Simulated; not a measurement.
**BN: LAPW beside PAW, part 1 of 2**

The same cell of BN is computed with LAPW, all electrons, PAW on the default files and datasets made for this crystal, to set the results side by side.

The COD entry's cell or inner coordinates are ideal or old and differ from later refinements, so a difference from it is no clean test against experiment.

Computed with an electronic-structure code (DFT PBE, scalar-relativistic, unless a step's input says otherwise).

**Experimental background.**

Q: What are the lattice constants?
A: High-resolution electron microscopy of a relaxed epitaxial film on c-plane sapphire gives approximately a = 2.58 Å and c = 4.29 Å [2]. The c value is unusually long, as bulk samples usually give about 4.2 Å. Zero-point motion lengthens both constants by roughly 0.01 Å over a static calculation, but it is present in film and bulk alike and so doesn't explain the excess.

Q: How stiff is it?
A: A Young's modulus of about 860 GPa is quoted from earlier work on a millimetre-size bulk crystal of 98% purity [2]. Nanoindentation of the sapphire-supported film along [0001], to a depth of only 15 nm, gives 339 GPa [2]. The film value lies even below the modulus of sapphire, roughly 400 GPa, so the substrate alone can't explain it; defects in the film may contribute. The bulk value is the better one for comparison with a perfect crystal.

Q: When does hexagonal BN transform?
A: On compression at room temperature, a Raman frequency drops abruptly near 13 GPa, with small hysteresis [1]. The authors believe that the new phase is wurtzite, citing earlier x-ray work and calculations [1]. This onset need not match a computed enthalpy crossing.

Q: How does the Raman mode then shift?
A: It rises by about 3.8 cm⁻¹/GPa above the transition [1].

Sources

[1] "Comparative High Pressure Raman Study of Boron Nitride Nanotubes and Hexagonal Boron Nitride" (2006, arXiv:cond-mat/0603223)
[2] "Chemically stabilized epitaxial wurtzite-BN thin film" (2018, arXiv:1801.09329)

This is context; the session makes no direct comparison.

## 1. The system as given

The structure is hexagonal, space group P6_3mc (No. 186). Conventional cell: a = 2.536 Å, b = 2.536 Å, c = 4.199 Å, α = 90.00°, β = 90.00°, γ = 120.00°. Around B (site symmetry 3m) lie 4 N at 1.56 to 1.57 Å. Around N (site symmetry 3m) lie 4 B at 1.56 to 1.57 Å.

As a file:

```cif
data_structure
_symmetry_space_group_name_H-M 'P 1'
_symmetry_Int_Tables_number 1
_cell_length_a 2.5360
_cell_length_b 2.5360
_cell_length_c 4.1990
_cell_angle_alpha 90.000
_cell_angle_beta 90.000
_cell_angle_gamma 120.000
_cell_volume 23.39
loop_
_atom_site_label
_atom_site_type_symbol
_atom_site_fract_x
_atom_site_fract_y
_atom_site_fract_z
_atom_site_occupancy
B1 B 0.66667 0.33333 0.00000 1
B2 B 0.33333 0.66667 0.50000 1
N1 N 0.66667 0.33333 0.37500 1
N2 N 0.33333 0.66667 0.87500 1
```

The cell comes from a crystallographic database entry that wasn't checked; take it as a given geometry, which may be far from equilibrium.

Atoms are numbered in the order of the input: B1, B2, N3, N4.

## 2. LAPW, all electrons

Input file input.yaml:

```yaml
crystal:
  lattice:
    - [2.5359998164, 0.0, 0.0]
    - [-1.2679999082, 2.196240265, 0.0]
    - [0.0, 0.0, 4.199]
  atoms:
    - { symbol: B, position: [0.6666666667, 0.3333333333, 0.0] }
    - { symbol: B, position: [0.3333333333, 0.6666666667, 0.5] }
    - { symbol: "N", position: [0.6666666667, 0.3333333333, 0.375] }
    - { symbol: "N", position: [0.3333333333, 0.6666666667, 0.875] }
kpoints:
  mp_grid: { grid: [11, 11, 6] }
  band_path:
    path:
      - [0.0, 0.0, 0.0]
      - [0.5, 0.0, 0.0]
      - [0.3333333333, 0.3333333333, 0.0]
      - [0.0, 0.0, 0.0]
      - [0.0, 0.0, 0.5]
      - [0.5, 0.0, 0.5]
      - [0.3333333333, 0.3333333333, 0.5]
      - [0.0, 0.0, 0.5]
      - [0.5, 0.0, 0.5]
    npoints: 8
scf:
  occupations: { method: fermi_dirac, width: 0.02 }
hamiltonian:
  xc: pbe
  pseudopotentials: { kind: all_electron, lapw: { basis_error: 0.001 } }
output:
  forces: true
  stress: true
  eigenvalues: true
  populations: true
  dos: { projected: true, de: 0.2, e_range: [-14, 8] }
```

What it wrote:

```text
B: projections on atomic orbitals take those of the free atom 1s2 2s2 2p1, of charge +0.00 (hamiltonian.pseudopotentials.projection_atoms)
N: projections on atomic orbitals take those of the free atom 1s2 2s2 2p3, of charge +0.00 (hamiltonian.pseudopotentials.projection_atoms)
LAPW: plane waves up to 10.922 Å⁻¹, error target 1.0e-3 eV per atom; small_component_spin mean_spin; B in spheres of 0.732 Å, 5 of its electrons in bands, Dirac shells []; N in spheres of 0.823 Å, 7 of its electrons in bands, Dirac shells []
Engine: dft
Pseudopotentials: kind: all_electron
Pseudopotential: B, LAPW, valence charge 5, Koelling and Harmon's equation, gaussian nucleus
Pseudopotential: N, LAPW, valence charge 7, Koelling and Harmon's equation, gaussian nucleus
Functional definition: PBE
  parameter kappa = 0.804
  parameter beta = 0.06672455060314922
  exchange = pbe_x(kappa = kappa, mu = beta*pi^2/3)
  correlation = pbe_c(beta = beta)
Crystal: 4 atoms, lattice volume = 23.387 Å³
Basis set: ecut = 454.4729232037784 eV, 549 PW (Γ), exchange–correlation at level 2
Bands: 16, of which v1, the nominal top of the filled ones, is band 12 counted from 1 (11 counted from 0)
Symmetry: 12 space group operations
Space group: P63mc (ITA 186), of the structure as read, at distance tolerance 2.9e-5 Å
k-points: 64 of 726 (time reversal used)
Non-local potential: B, projectors of the file, none
Non-local potential: N, projectors of the file, none
Initial density: superposition of atomic densities (chi_scale 0.1, normalization cell, long waves kept (reshape's long-wave potential 0.00 eV rms))
Initial wavefunctions: plane waves of lowest kinetic energy (no species holds an atomic orbital)
Functional: x = pbe(κ = 0.804, μ = 0.2195149727645171), c = pbe(β = 0.06672455060314922)
iter 1 solved again at ethr=1.85e-2 eV; its pass at ethr=1.00e-1 eV (dr2=4.43e0 eV) is discarded
SCF iter   1: F=—  HF=-4339.210909 eV  |F-HF|=—  |Δ(HF+E_count)|=         —  Δρ=1.55e-1  dr2=4.43e0  ethr=1.85e-2  ⟨swp⟩=2.0  Hψ=7796  notcnv=0
preconditioner: auto → none  [insulator: Δε(μ)=7.158 eV  Ē_g=18.439 eV  σ=0.020 eV  W_gap=1.00  n_scr=2 (ndim 8)  ℏωp=30.7 eV  f_vac=0.000  D(μ)=0.00/eV (n_scr^D=0)  ε∞_Penn≈3.8]
iter 2 solved again at ethr=1.78e-3 eV; its pass at ethr=1.84e-2 eV (dr2=4.28e-1 eV) is discarded
SCF iter   2: F=—  HF=-4337.459689 eV  |F-HF|=—  |Δ(HF+E_count)|=    1.75e0  Δρ=5.29e-2  dr2=4.28e-1  ethr=1.78e-3  ⟨swp⟩=2.0  Hψ=5518  notcnv=0
SCF iter   3: F=—  HF=-4337.309038 eV  |F-HF|=—  |Δ(HF+E_count)|=   1.51e-1  Δρ=2.41e-2  dr2=9.38e-2  ethr=1.78e-3  ⟨swp⟩=2.8  Hψ=2953  notcnv=0
SCF iter   4: F=—  HF=-4337.299627 eV  |F-HF|=—  |Δ(HF+E_count)|=         —  Δρ=9.21e-3  dr2=1.41e-2  ethr=3.91e-4  ⟨swp⟩=2.0  Hψ=2794  notcnv=0
the basis was enlarged: its passes take 90.8 KiB over the memory plan, 1 of 1 planned eigensolver slots
SCF iter   5: F=—  HF=-4337.298381 eV  |F-HF|=—  |Δ(HF+E_count)|=   1.25e-3  Δρ=1.70e-3  dr2=5.15e-4  ethr=5.90e-5  ⟨swp⟩=2.8  Hψ=3003  notcnv=0
SCF iter   6: F=—  HF=-4337.298363 eV  |F-HF|=—  |Δ(HF+E_count)|=   1.78e-5  Δρ=1.52e-4  dr2=4.33e-6  ethr=2.15e-6  ⟨swp⟩=2.7  Hψ=2830  notcnv=0
SCF iter   7: F=-4337.298364 eV  HF=-4337.298364 eV  |F-HF|=5.78e-10  |Δ(HF+E_count)|=   7.28e-7  Δρ=6.88e-6  dr2=7.01e-9  ethr=1.81e-8  ⟨swp⟩=3.0  Hψ=2900  notcnv=0
SCF 1 converged in 7 iterations: F = -4337.298364 eV  dr2 = 7.01e-9
NSCF: frozen V_eff on 65 k-points
SCF converged after 7 iterations
Free energy (F): -4337.298364 eV
Harris-Foulkes:  -4337.298364 eV  (|F-HF|=5.78e-10)
Internal energy: -4337.298364 eV  (E = F + TS)
E sigma→0 (E₀):  -4337.298364 eV
Fermi energy:    14.459827 eV
--- Per-component energies (eV) ---
  E_band       = -2038.464194
  E_kinetic    = 4326.234638
  E_xc         = -601.311027
  E_electrostatic = -8062.221975  (all electrons and nuclei)
  E_smearing   = -0.000000  (= −TS)
  E_closure    = 0.000000  (closes the sum)
  E_atoms      = -4302.459154  (free atoms, spherical and without spin; not in F)
  Σ components = -4337.298364   (vs F -4337.298364, Δ=0.00e0)
  Basis errors (estimates in eV, not in F): energy 5.3e-4 per atom: plane waves 5.1e-4 (3.2e-4 summed), levels above the bands 9.2e-162, relativity 1.5e-8, radial functions 2.0e-5, core shells 0.0e0; eigenvalues (radial functions only) 3.8e-6; not estimated: angular momenta, meshes, grids; target (lapw.basis_error) 1.0e-3; muffin-tin radii B 0.732 Å, N 0.823 Å
--- Forces (eV/Å), atoms counted from 1 ---
  atom   1  B      0.00000000     0.00000000     0.05496090
  atom   2  B      0.00000000    -0.00000000     0.05496090
  atom   3  N      0.00000000     0.00000000    -0.05501049
  atom   4  N      0.00000000    -0.00000000    -0.05501049
  max |Σ_I F_I| component: 9.92e-5 eV/Å
--- Stress (GPa, compression-positive) ---
        8.369550       0.000000      -0.000000
       -0.000000       8.369550       0.000000
        0.000000       0.000000       7.218765
  P = ⅓ Tr σ = 7.9860 GPa (79.860 kbar)
--- Band table (eV; the first three rows and the last of 64) ---
  k-point 0: bands = ["-363.5123", "-363.5123", "-160.9266", "-160.9265", "-8.7339", "-4.5417", "0.7750", "9.6473", "9.6473", "11.5329", "11.7814", "11.7814", "20.2304", "20.2304", "20.4123", "21.4767"]
  k-point 1: bands = ["-363.5123", "-363.5123", "-160.9266", "-160.9265", "-8.5666", "-5.1165", "1.6470", "9.7654", "9.7654", "10.6256", "11.6041", "11.6041", "20.4303", "20.4303", "20.7925", "21.4681"]
  k-point 2: bands = ["-363.5123", "-363.5123", "-160.9266", "-160.9265", "-8.0705", "-6.2208", "3.6206", "8.5202", "10.1018", "10.1018", "11.1529", "11.1529", "20.9858", "20.9858", "21.2522", "21.4457"]
  k-point 63: bands = ["-363.5123", "-363.5123", "-160.9264", "-160.9264", "-3.2911", "-3.2911", "2.6892", "2.6892", "4.3680", "4.3680", "8.7045", "8.7045", "20.8741", "20.8741", "22.3730", "22.3730"]
--- Löwdin populations: 4 sites ---
  site symbol       q [e]
     0      B      4.6460
     1      B      4.6460
     2      N      7.3262
     3      N      7.3262
  spilling = 0.002318 (of n_electrons = 24.000000)
```

Run time: 31 s. Hardware: 1 thread, shared host.

Result: pressure 7.99 GPa; gap 5.21 eV, indirect from Γ to K; largest force 0.055 eV/Å.

At the corners of the path (eV, zero at the valence-band top):

| point | band 9 | band 10 | band 11 | band 12 | band 13 | band 14 | band 15 |
| --- | --- | --- | --- | --- | --- | --- | --- |
| Γ | -2.13 | -0.25 | 0.00 | 0.00 | 8.45 | 8.45 | 8.63 |
| M | -6.95 | -5.03 | -4.44 | -2.14 | 6.78 | 8.02 | 10.72 |
| K | -7.25 | -5.51 | -5.45 | -5.45 | 5.21 | 13.56 | 13.56 |
| Γ | -2.13 | -0.25 | 0.00 | 0.00 | 8.45 | 8.45 | 8.63 |
| A | -1.18 | -1.18 | -1.18 | -1.18 | 9.62 | 9.62 | 10.01 |
| L | -3.80 | -3.80 | -3.59 | -3.59 | 6.65 | 6.65 | 10.11 |
| H | -7.82 | -7.82 | -3.05 | -3.05 | 9.39 | 9.39 | 10.25 |
| A | -1.18 | -1.18 | -1.18 | -1.18 | 9.62 | 9.62 | 10.01 |
| L | -3.80 | -3.80 | -3.59 | -3.59 | 6.65 | 6.65 | 10.11 |

States per cell, counted by energy window (eV from the valence-band top, on a grid of 0.20 eV):

| from | to | total | N 2p | B 2p | B 2s | N 2s |
| --- | --- | --- | --- | --- | --- | --- |
| -10 | -9 | 1.05 | 0.63 | 0.21 | 0.16 | 0.04 |
| -9 | -8 | 1.16 | 0.70 | 0.22 | 0.17 | 0.06 |
| -8 | -7 | 1.02 | 0.63 | 0.20 | 0.13 | 0.06 |
| -7 | -6 | 1.12 | 0.70 | 0.26 | 0.10 | 0.05 |
| -6 | -5 | 1.33 | 0.86 | 0.33 | 0.09 | 0.04 |
| -5 | -4 | 1.59 | 1.07 | 0.41 | 0.07 | 0.04 |
| -4 | -3 | 2.03 | 1.42 | 0.52 | 0.06 | 0.03 |
| -3 | -2 | 1.61 | 1.19 | 0.38 | 0.03 | 0.01 |
| -2 | -1 | 0.75 | 0.60 | 0.14 | 0.01 | 0.01 |
| -1 | 0 | 0.24 | 0.21 | 0.03 | 0.00 | 0.00 |
| 0 | 1 | 0.00 | 0.00 | 0.00 | 0.00 | 0.00 |
| 1 | 2 | 0.00 | 0.00 | 0.00 | 0.00 | 0.00 |
| 2 | 3 | 0.00 | 0.00 | 0.00 | 0.00 | 0.00 |
| 3 | 4 | 0.00 | 0.00 | 0.00 | 0.00 | 0.00 |
| 4 | 5 | 0.00 | 0.00 | 0.00 | 0.00 | 0.00 |
| 5 | 6 | 0.03 | 0.01 | 0.01 | 0.00 | 0.00 |
| 6 | 7 | 0.31 | 0.05 | 0.16 | 0.02 | 0.04 |
| 7 | 8 | 1.33 | 0.16 | 0.68 | 0.11 | 0.22 |
| 8 | 9 | 1.30 | 0.16 | 0.72 | 0.08 | 0.19 |

## 3. PAW on the default files

Edit input.yaml of step 2 so:

```diff
@@ -28,3 +28,3 @@
   xc: pbe
-  pseudopotentials: { kind: all_electron, lapw: { basis_error: 0.001 } }
+  pseudopotentials: { kind: paw }
 output:
@@ -33,3 +33,5 @@
   eigenvalues: true
+  efg: { contact_densities: true }
   populations: true
+  bader: true
   dos: { projected: true, de: 0.2, e_range: [-14, 8] }
```

What it wrote:

```text
[... 1 set-up line as earlier in the session ...]
Pseudopotentials: kind: paw
Pseudopotential: B, paw, valence charge 3, recommended cutoff 420 eV (normal)
Pseudopotential: N, paw, valence charge 5, recommended cutoff 420 eV (normal)
[... 5 set-up lines as earlier in the session ...]
Crystal: 4 atoms, lattice volume = 23.387 Å³
Basis set: ecut = 420 eV, 465 PW (Γ), exchange–correlation on 36×36×60 points (8 copies of the dense FFT grid, shifted against one another)
Bands: 12, of which v1, the nominal top of the filled ones, is band 8 counted from 1 (7 counted from 0)
[... 2 set-up lines as earlier in the session ...]
k-points: 64 of 726 (time reversal used)
Non-local potential: B, projectors of the file, l = 0: 2, l = 1: 2, l = 2: 1
Non-local potential: N, projectors of the file, l = 0: 2, l = 1: 2, l = 2: 1
PAW form: soft (Blöchl's): semilocal exchange-correlation on the pseudo side does not see the compensation charge
PAW one-centre angular grid: B, 110 points (default); XC on 64 Gauss nodes
PAW one-centre angular grid: N, 110 points (default); XC on 64 Gauss nodes
Initial density: superposition of atomic densities (neutral atoms: chi_scale 0, normalization atom), corrected by the library's trained network
Initial wavefunctions: pseudopotential atomic-orbital guess
[... 1 set-up line as earlier in the session ...]
SCF iter   1: F=—  HF=-1084.470432 eV  |F-HF|=—  |Δ(HF+E_count)|=         —  Δρ=2.98e-3  dr2=1.06e-3  ethr=1.77e-3  ⟨swp⟩=5.2  Hψ=4306  notcnv=0
preconditioner: auto → none  [insulator: Δε(μ)=5.370 eV  Ē_g=17.751 eV  σ=0.020 eV  W_gap=1.00  n_scr=2 (ndim 8)  ℏωp=30.7 eV  f_vac=0.000  D(μ)=0.00/eV (n_scr^D=0)  ε∞_Penn≈4.0]
SCF iter   2: F=—  HF=-1084.470599 eV  |F-HF|=—  |Δ(HF+E_count)|=   1.67e-4  Δρ=1.05e-3  dr2=1.25e-4  ethr=6.63e-6  ⟨swp⟩=2.4  Hψ=2006  notcnv=0
SCF iter   3: F=—  HF=-1084.470722 eV  |F-HF|=—  |Δ(HF+E_count)|=   1.23e-4  Δρ=5.14e-4  dr2=1.83e-5  ethr=7.80e-7  ⟨swp⟩=2.9  Hψ=1378  notcnv=0
SCF iter   4: F=—  HF=-1084.470776 eV  |F-HF|=—  |Δ(HF+E_count)|=   5.38e-5  Δρ=7.45e-5  dr2=4.65e-7  ethr=1.14e-7  ⟨swp⟩=2.1  Hψ=1227  notcnv=0
iter 5 did not close the SCF: its close was put off for the readings that it lacked (scf_convergence_deferred on its scf_iter line)
SCF iter   5: F=-1084.470778 eV  HF=-1084.470778 eV  |F-HF|=1.41e-8  |Δ(HF+E_count)|=   1.43e-6  Δρ=8.51e-6  dr2=6.36e-9  ethr=2.91e-9  ⟨swp⟩=2.0  Hψ=1273  notcnv=0
SCF iter   6: F=-1084.470778 eV  HF=-1084.470778 eV  |F-HF|=2.07e-10  |Δ(HF+E_count)|=   1.62e-8  Δρ=8.91e-7  dr2=6.87e-11  ethr=3.97e-11  ⟨swp⟩=1.3  Hψ=2319  notcnv=0
SCF 1 converged in 6 iterations: F = -1084.470778 eV  dr2 = 6.87e-11
NSCF: frozen V_eff on 65 k-points
SCF converged after 6 iterations
Free energy (F): -1084.470778 eV
Harris-Foulkes:  -1084.470778 eV  (|F-HF|=2.07e-10)
Internal energy: -1084.470778 eV  (E = F + TS)
E sigma→0 (E₀):  -1084.470778 eV
Fermi energy:    14.177275 eV
--- Per-component energies (eV) ---
  E_band       = 54.695454
  E_kinetic    = 372.608359
  E_local      = -350.527838  (includes V_loc(G=0)·N_el)
  E_nonlocal   = 113.399440
  E_hartree    = 98.591913
  E_xc         = -187.254672
  E_vxc        = -232.937538  (∫ρ·V_xc dr)
  E_paw        = -413.031779  (= ΣΔE_a)
  E_vpaw       = -45.031013  (= ΣTr[D̂ρ^β])
  E_aug_tail   = 0.000204  (compensation charges beyond the density's cutoff)
  E_ewald      = -718.256406
  E_smearing   = -0.000000  (= −TS)
  E_closure    = -0.000000  (closes the sum)
  Σ components = -1084.470778   (vs F -1084.470778, Δ=0.00e0)
--- Forces (eV/Å), atoms counted from 1 ---
  atom   1  B      0.00000000     0.00000000     0.05539665
  atom   2  B      0.00000000    -0.00000000     0.05539665
  atom   3  N      0.00000000    -0.00000000    -0.05539651
  atom   4  N     -0.00000000     0.00000000    -0.05539651
  max |Σ_I F_I| component: 2.81e-7 eV/Å
--- Stress (GPa, compression-positive) ---
        8.362183       0.000000      -0.000000
       -0.000000       8.362183       0.000000
        0.000000       0.000000       7.215421
  P = ⅓ Tr σ = 7.9799 GPa (79.799 kbar)
--- PAW observables at the nuclei: V_zz in 10²¹ V/m², potentials from the cell's mean, atoms counted from 1 ---
  atom   1  B  V_zz =    +0.094925   η = 0.0000   by run symmetry: allowed
            electrostatic potential = -327.879460 V   contact ρ = 485.928770 e/Å³
  atom   2  B  V_zz =    +0.094925   η = 0.0000   by run symmetry: allowed
            electrostatic potential = -327.879460 V   contact ρ = 485.928770 e/Å³
  atom   3  N  V_zz =    +0.463349   η = 0.0000   by run symmetry: allowed
            electrostatic potential = -518.092425 V   contact ρ = 1411.262531 e/Å³
  atom   4  N  V_zz =    +0.463349   η = 0.0000   by run symmetry: allowed
            electrostatic potential = -518.092425 V   contact ρ = 1411.262531 e/Å³
--- Band table (eV; the first three rows and the last of 64) ---
  k-point 0: bands = ["-9.0243", "-4.8284", "0.4876", "9.3605", "9.3605", "11.2472", "11.4939", "11.4939", "19.9482", "19.9482", "20.1246", "21.1760"]
  k-point 1: bands = ["-8.8569", "-5.4038", "1.3597", "9.4785", "9.4785", "10.3398", "11.3168", "11.3168", "20.1480", "20.1480", "20.5056", "21.1679"]
  k-point 2: bands = ["-8.3602", "-6.5089", "3.3334", "8.2336", "9.8153", "9.8153", "10.8671", "10.8671", "20.7040", "20.7040", "20.9629", "21.1476"]
  k-point 63: bands = ["-3.5783", "-3.5783", "2.4017", "2.4017", "4.0825", "4.0825", "8.4169", "8.4169", "20.5853", "20.5853", "22.0865", "22.0865"]
--- Löwdin populations: 4 sites ---
  site symbol       q [e]
     0      B      2.6830
     1      B      2.6830
     2      N      5.2878
     3      N      5.2878
  spilling = 0.003647 (of n_electrons = 16.000000)
--- Bader charges: 4 sites ---
  site symbol  charge [e]  shift [e]
     0      B      2.1697     0.0003
     1      B      2.1697     0.0003
     2      N     -2.1697     0.0003
     3      N     -2.1697     0.0003
  estimated error of the sums over rays = 4.2e-4 e
```

Wall time 37 s (1 thread, shared host).

This run gives: pressure 7.98 GPa; gap 5.22 eV, indirect from Γ to K; largest force 0.055 eV/Å; Vzz B1 0.09 (η = 0.00), N3 0.46 (η = 0.00) (10²¹ V/m²).

| atom | Bader charge (e) | basin volume (Å³) |
| --- | --- | --- |
| B1 | +2.17 | 1.63 |
| N3 | -2.17 | 10.06 |

(Continued in part 2 of 2.)
